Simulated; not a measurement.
# SnSb: pressure against volume per atom

Results calculated with an electronic-structure code, not measured. Periodic Kohn-Sham DFT of a crystal at fixed atoms; pressure and stress are positive in compression; the energy is the free energy less that of spherical unpolarised free atoms; site moments are those in the method's own spheres, positive along +z.

Cell of the first row (space group R-3m, No. 166):
```
cell vectors (Å)
   2.1095     1.2179     3.5008
  -2.1095     1.2179     3.5008
   0.0000    -2.4358     3.5008
atoms (fractions of the cell vectors)
Sn  0.00000  0.00000  0.00000
Sb  0.50000  0.50000  0.50000
```

Settings of every row: method all-electron PAW; functional LDA; relativity scalar; k mesh 12x12x12; filling fermi-dirac; smearing width 0.05 eV; nucleus gaussian.

Atom start moment: 0 on all atoms.

Limits: no spin-orbit coupling on heavy atoms.

```
row  volume per atom (Å³)  pressure (GPa)
  1                26.982           1.352
  2                27.556          -0.041
  3                 28.13          -1.274
  4                28.417          -1.836
  5                28.704               ?
  6                28.991           -2.86
  7                29.278          -3.326
  8                29.852          -4.174
  9                30.426          -4.919
```

Question: what pressure should row 5 give?

Worked fit of pressure. Take u = (V_r/V)^(2/3) − 1 with V_r = 28.704 Å³ an atom, which is twice the finite (Eulerian) strain; such expansions in the strain, on which the Birch-Murnaghan equation of state is built, carry the rest volume and the bulk modulus. The shown rows have u = 0.04211, 0.02758, 0.01356, 0.00672, -0.00661, -0.01311, -0.0258, -0.0381. Least squares give pressure = −2.364 + 76.805 × u + 263.33 × u² + 200 × u³ GPa; a parabola predicts inner rows, each left out in turn, worse (root mean square 0.0033 against 0.00039 GPa). All shown rows lie on it to the printed digit. The pressure vanishes at u = 0.0280, or V = 27.54 Å³ an atom, and there the bulk modulus at fixed shape and fractions is B = −V dP/dV = (2/3)(1 + u) dP/du = 63.1 GPa. Letting shape and atoms relax would as a rule lower it, by much in layered, chain or molecular crystals. The withheld row has u = 0, so the fit gives −2.364 + 76.805 × (0) + 263.33 × (0)² + 200 × (0)³ = -2.364 GPa.

The calculation gave -2.364 GPa. The fit meets it to the printed digit.

Time and hardware: 9 timed runs behind this (inputs of 2 atoms) took 24 to 30 s of wall time each (median 25 s), on one thread of Arm Neoverse V1 or Arm Neoverse V2. Launch command: `dft run input.yaml --threads 1 --pin off --max-ram 3072MiB --backend cpu --events-out ev --progress --plain --runs-dir out`. The hosts were shared with other jobs. The program was a development build.
